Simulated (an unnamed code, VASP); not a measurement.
**One calculation of Si2Ru, two programs**

The input INCAR:

```
SYSTEM = Si2Ru
PREC = Accurate
ENCUT = 520
EDIFF = 1E-7
ISMEAR = -1
SIGMA = 0.05
LREAL = .FALSE.
LASPH = .TRUE.
NELM = 100
ALGO = Normal
ISIF = 2
LWAVE = .FALSE.
LCHARG = .FALSE.
GGA = PE
NBANDS = 18
```

Contents of KPOINTS:

```
Automatic mesh
0
G
  8 8 8
  0 0 0
```

Contents of POSCAR:

```
Si2Ru
1.0
    0.0000000000      2.8970197947      2.8970197947
    2.8970197947      0.0000000000      2.8970197947
    2.8970197947      2.8970197947      0.0000000000
Ru Si
1 2
Direct
    0.0000000000      0.0000000000      0.0000000000
    0.7500000000      0.7500000000      0.7500000000
    0.2500000000      0.2500000000      0.2500000000
```

The input input.yaml:

```yaml
crystal:
  lattice:
    - [0.0, 2.8970197947, 2.8970197947]
    - [2.8970197947, 0.0, 2.8970197947]
    - [2.8970197947, 2.8970197947, 0.0]
  atoms:
    - { symbol: Ru, position: [0.0, 0.0, 0.0] }
    - { symbol: Si, position: [0.75, 0.75, 0.75] }
    - { symbol: Si, position: [0.25, 0.25, 0.25] }
hamiltonian:
  xc: pbe
  pseudopotentials: { kind: paw }
kpoints:
  mp_grid: { grid: [8, 8, 8] }
scf:
  occupations: { method: fermi_dirac, width: 0.05 }
output:
  forces: true
  stress: true
  eigenvalues: true
```

Change from the starting cell: volume scaled by 1.06.

Alike in both runs: task single point; functional PBE; k mesh 8 × 8 × 8; occupations fermi-dirac, width 0.05 eV; no spin polarisation.

```csv
,VASP,unnamed code
version,VASP 6.6.1,unnamed code
potentials or method,"VASP PAW PBE potentials, release 64 (Ru_pv, Si)",unnamed-code PAW
plane-wave cutoff (eV),520,420
valence electrons in the cell,22,24
```

|  | VASP | unnamed code | unnamed code less VASP |
| --- | --- | --- | --- |
| gap on the k mesh at the Fermi level (eV) | none | none | - |
| pressure (GPa) | -8.6 | -8.6 | +0.03 |

A gap of «none» marks a metal or a gap that the smearing closes. With one functional, cell and mesh, what is left measures potentials, basis and numerics. The two sets of potentials don't hold the same shells in valence.

Run times:

- unnamed code: 0.6 s of wall time on 2 threads of an Intel Xeon 6975P-C (Granite Rapids), started by `dft run input.yaml --threads 2 --pin off --max-ram 5120MiB --backend cpu --events-out ev --progress --plain --runs-dir out`.

Each run was timed once on a shared host, so it is rough. A time includes anything else that the run computed. The unnamed code was a development build.
